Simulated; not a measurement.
# SrNb6O16: a single-point run

The task is a single point on SrNb6O16 that gives the gradients at the nuclei.

Computed with an electronic-structure code (DFT, PBE, plane-wave PAW, default files, scalar-relativistic, unless a step's input says otherwise).

**1. The structure to begin with**

The structure is orthorhombic, space group Amm2 (No. 38). The conventional cell has a = 3.917 Å, b = 10.542 Å, c = 15.031 Å, α = 90.00°, β = 90.00°, γ = 90.00°. Around Sr (site symmetry mm2) lie 9 O at 2.59 to 2.76 Å. Around Nb (site symmetry m) lie 6 O at 1.95 to 2.09 Å. Nb (site symmetry m) has 6 O at 1.87 to 2.18 Å as nearest neighbours. Nb (site symmetry mm2) has 6 O at 1.94 to 2.12 Å as nearest neighbours. Around Nb (site symmetry mm2) lie 7 O at 1.96 to 2.20 Å. O (site symmetry mm2) has 2 Nb at 2.05 Å and 2 Sr at 2.59 Å as nearest neighbours. Around O (site symmetry mm2) lie 3 Nb at 2.04 to 2.07 Å. O (site symmetry m) is surrounded by 2 Nb at 1.87 to 2.01 Å. Only part of the 15 independent sites is listed.

As a file:

```xyz
23
Lattice="3.9169 0.0000 0.0000 0.0000 5.2710 7.5153 0.0000 -5.2710 7.5153" Properties=species:S:1:pos:R:3 pbc="T T T"
Sr    1.9584    0.0000    9.0415
Nb    0.0000    3.2969   10.2991
Nb    0.0000    1.9083    6.6006
Nb    0.0000   -1.9083    6.6006
Nb    0.0000    0.0000   11.9301
Nb    0.0000    0.0000    0.1009
Nb    0.0000   -3.2969   10.2991
O     0.0000    0.0000    7.3409
O     0.0000    0.0000    2.1448
O     0.0000    1.5761    4.7586
O     0.0000   -1.5761    4.7586
O     0.0000   -3.2484    8.2111
O     0.0000    3.2484    8.2111
O     0.0000   -1.3513   10.2954
O     1.9584    0.0000   14.9800
O     1.9584    0.0000   11.6523
O     1.9584   -1.7975    6.9531
O     1.9584    1.7975    6.9531
O     1.9584   -1.9426    2.8379
O     1.9584    1.9426    2.8379
O     0.0000   -3.9567    5.8462
O     0.0000    3.9567    5.8462
O     0.0000    1.3513   10.2954
```

**2. The run**

Input file input.yaml:

```yaml
crystal:
  lattice:
    - [3.91688, 0.0, 0.0]
    - [0.0, 5.271002, 7.515321]
    - [0.0, -5.271002, 7.515321]
  atoms:
    - { symbol: Sr, position: [0.5, 0.601538, 0.601538] }
    - { symbol: Nb, position: [0.0, 0.997946, 0.372462] }
    - { symbol: Nb, position: [0.0, 0.620155, 0.258126] }
    - { symbol: Nb, position: [0.0, 0.258126, 0.620155] }
    - { symbol: Nb, position: [0.0, 0.793716, 0.793716] }
    - { symbol: Nb, position: [0.0, 0.006715, 0.006715] }
    - { symbol: Nb, position: [0.0, 0.372462, 0.997946] }
    - { symbol: O, position: [0.0, 0.488397, 0.488397] }
    - { symbol: O, position: [0.0, 0.142694, 0.142694] }
    - { symbol: O, position: [0.0, 0.466096, 0.167084] }
    - { symbol: O, position: [0.0, 0.167084, 0.466096] }
    - { symbol: O, position: [0.0, 0.238153, 0.854426] }
    - { symbol: O, position: [0.0, 0.854426, 0.238153] }
    - { symbol: O, position: [0.0, 0.556771, 0.813145] }
    - { symbol: O, position: [0.5, 0.996632, 0.996632] }
    - { symbol: O, position: [0.5, 0.775235, 0.775235] }
    - { symbol: O, position: [0.5, 0.292089, 0.633104] }
    - { symbol: O, position: [0.5, 0.633104, 0.292089] }
    - { symbol: O, position: [0.5, 0.004534, 0.373081] }
    - { symbol: O, position: [0.5, 0.373081, 0.004534] }
    - { symbol: O, position: [0.0, 0.01362, 0.764281] }
    - { symbol: O, position: [0.0, 0.764281, 0.01362] }
    - { symbol: O, position: [0.0, 0.813145, 0.556771] }
kpoints:
  mp_grid: { grid: [1, 1, 1] }
scf:
  occupations: { method: fermi_dirac, width: 0.02 }
  max_iter: 60
hamiltonian:
  xc: pbe
  pseudopotentials: { kind: paw }
output:
  forces: true
  stress: true
  populations: true
  efg:
    quadrupole_moments_barn: { Sr: 0.305, Nb: -0.32, O: -0.02558 }
    contact_densities: true
```

Launch:

```console
$ dft run input.yaml --threads 1 --pin off --max-ram 2560MiB --backend cpu --events-out ev --progress --plain --runs-dir out
```

Q: Will this input give a usable result? If not, why, and what should change?

The run converged and reported no error, with warnings (gradients without spin orbit). It gives a largest force of 10.2 eV/Å, which is large; a structure far from rest gives such values too, whatever the setting.

The suspect setting: kpoints.mp_grid.grid is [1, 1, 1]. The zone is sampled at a single point, which suits only large cells or molecules.

To check: set kpoints.mp_grid.grid to [6, 3, 3].

Timing: of two timed runs behind this (inputs of 23 atoms), the shorter took 11 s of wall time and the longer 1.8 min, on one thread of Arm Neoverse V2. The hosts were shared, so the times are rough. The program was a development build.
